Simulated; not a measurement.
## MnBr2: the effect of functional

The system is MnBr2.

```
CELL_PARAMETERS angstrom
3.89492 0.00000 0.00000
-1.94746 3.37310 0.00000
0.00000 0.00000 6.31140
ATOMIC_POSITIONS crystal
Br 0.66667 0.33333 0.75000
Br 0.33333 0.66667 0.25000
Mn 0.00000 0.00000 0.00000
```

The cell isn't the ideal one: volume scaled by 1.06.

Alike in all runs:

```yaml
Program: an electronic-structure code
Task: single point
Potentials_or_basis: built-in PAW
k_mesh: 8 × 8 × 5
Occupations: fermi-dirac, width 0.05 eV
Spin: collinear spin, ferromagnetic start
Starting_moments: "[0.0, 0.0, 4.0] μB"
```

Task: One run gave: gap on the mesh 1.57 eV; pressure -3.5 GPa; largest force 0.68 eV/Å. Which functional did it use?
A. r2SCAN
B. PBEsol
C. LDA

Result: B.

```tsv
functional	cutoff	gap on the mesh (eV)	pressure (GPa)	largest force (eV/Å)
LDA	420 eV (not typed: the program's choice for these potentials)	1.30	-5.4	0.81
PBEsol	420 eV (not typed: the program's choice for these potentials)	1.57	-3.5	0.68
r2SCAN	500 eV (not typed: the program's choice for these potentials)	2.72	-1.9	0.54
```

Caveats: odd divisions of the mesh miss points on the zone boundary, where band edges often lie, so the gap on the mesh can be too wide; the cell's inner coordinates are idealised or old, which leaves forces on the atoms; the PAW data sets come from PBE, with cores solved anew for the run's functional, which leaves a small shift of forces and pressure; this functional lacks dispersion, which binds the layers, so the pressure and a relaxed spacing across them are unreliable (some runs); the magnetic or orbital state may not be the lowest (some runs).

A k mesh can miss the band edges.

Wall time of the runs with 3 atoms in the input: r2SCAN single point, 6.2 s on 2 threads of AMD EPYC 9R45 (Zen 5); PBEsol single point, 8.8 s on 2 threads of AMD EPYC 7R43 (Zen 3); LDA single point, 10 s on 2 threads of AMD EPYC 7R43 (Zen 3). Launch command: `dft run input.yaml --threads 2 --pin off --max-ram 5632MiB --backend cpu --events-out ev --progress --plain --runs-dir out`. Each time covers all that its run computed. The hosts were shared with other jobs. The program was a development build.
